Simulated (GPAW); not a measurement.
Runs of GPAW 26.7.0 on TiSe. Symmetry: P6_3/mmc, No. 194, hexagonal system. The conventional cell has a = 3.559 Å, b = 3.559 Å, c = 6.220 Å, α = 90.00°, β = 90.00°, γ = 120.00°. Se (site symmetry -6m2) has 6 Ti at 2.58 Å as nearest neighbours. Around Ti (site symmetry -3m) lie 6 Se at 2.58 Å. 

```tsv
task	level	potentials or basis	cell	k mesh	cutoff (eV)	maxiter	convergence	band path	band points	gap on the mesh (eV)	pressure (GPa)
single point	PBE	GPAW PAW data sets (gpaw-data 1.2.1), pw	as given	7 × 7 × 4	500	120	default	-	-	none	4.6
single point	PBEsol	PAW data sets generated in the run's folder for this functional, pw	as given	9 × 9 × 5	600	150	-	-	-	none	-0.6
band structure	LDA	the program's PAW data sets (release 1.2.1) made for this functional, pw	as given	7 × 7 × 4	600	150	-	GMKGALHA,LM,KH	80	-	(a)
band structure	PBEsol	PAW data sets generated in the run's folder for this functional, pw	as given	7 × 7 × 4	600	150	-	GMKGALHA,LM,KH	80	-	-0.7
single point	PBEsol	PAW data sets generated in the run's folder for this functional, pw	atoms moved at random, drawn with an rms of 0.05 Å	9 × 9 × 5	600	150	-	-	-	none	-0.4
```

Alike in all rows: no spin polarisation; smearing fermi-dirac 0.05 eV.

**Question.** Fill in the values left out.

**Answer.** (a) -4.1.

Caveats: the cutoff is short for stress and forces, so pressures can be off by a GPa or more (some runs).

A k mesh can miss the band edges, and the runs leave out spin-orbit coupling on Se.

A gap of «none» marks a metal or a gap under the smearing width.

Wall time of the runs with 4 atoms in the input: PBE single point, 24 s; PBEsol band structure, 2.2 min; LDA band structure, 2.3 min; PBEsol single point (2 runs), 85 s to 6 min each. They ran on one thread of AMD EPYC 7R43 (Zen 3) or Arm Neoverse V2. This isn't a like-for-like benchmark. The hosts were shared with other jobs.
